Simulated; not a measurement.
## TlI: the effect of exact exchange

The system is TlI.

```
Tl I
1.0
     4.19800    0.00000    0.00000
     0.00000    4.19800    0.00000
     0.00000    0.00000    4.19800
Tl I
1 1
Direct
  0.00000 0.00000 0.00000
  0.50000 0.50000 0.50000
```

Alike in all runs:

```yaml
Program: an electronic-structure code
Task: single point
Functional: HSE06 form with a typed share of exact exchange
Potentials_or_basis: built-in PAW
Cutoff: "420 eV (not typed: the program's choice for these potentials)"
k_mesh: 3 × 3 × 3
Occupations: fermi-dirac, width 0.05 eV
Spin: no spin polarisation
```

```tsv
exact exchange	gap on the mesh (eV)	pressure (GPa)
0.05	3.29	1.1
0.1	3.46	1.1
0.15	3.63	1.0
0.2	3.80	1.0
0.25	3.96	0.9
0.3	4.10	0.9
0.4	?	?
0.5	4.66	0.7
```

**Question.** What does the run with exact exchange 0.4 give?

**Answer.** gap on the mesh 4.38 eV; pressure 0.8 GPa.

Worked out: A parabola through the other rows of the gap on the mesh, of slope 2.77 eV per unit of exact exchange there, gives 4.39 eV, against the run's 4.38. A straight line through the other rows of the pressure, of slope -0.92 GPa per unit of exact exchange, gives 0.8 GPa, against the run's 0.8.

Caveats: all runs use coarse meshes; odd divisions of the mesh miss points on the zone boundary, where band edges often lie, so the gap on the mesh can be too wide; spin-orbit coupling is left out, which as a rule narrows the gap of such compounds by several tenths of an eV; the PAW data sets come from PBE, with cores solved anew for the run's functional, which leaves a small shift of forces and pressure; the thresholds are loose for stress.

A k mesh can miss the band edges.

Time and hardware: 8 timed runs behind this (inputs of 2 atoms) took 14 to 19 s of wall time each (median 15 s), on 2 threads of Intel Xeon at 2.7 GHz. Launch command: `dft run input.yaml --threads 2 --pin off --max-ram 5632MiB --backend cpu --events-out ev --progress --plain --runs-dir out`. The hosts were shared, so the times are rough. The program was a development build.
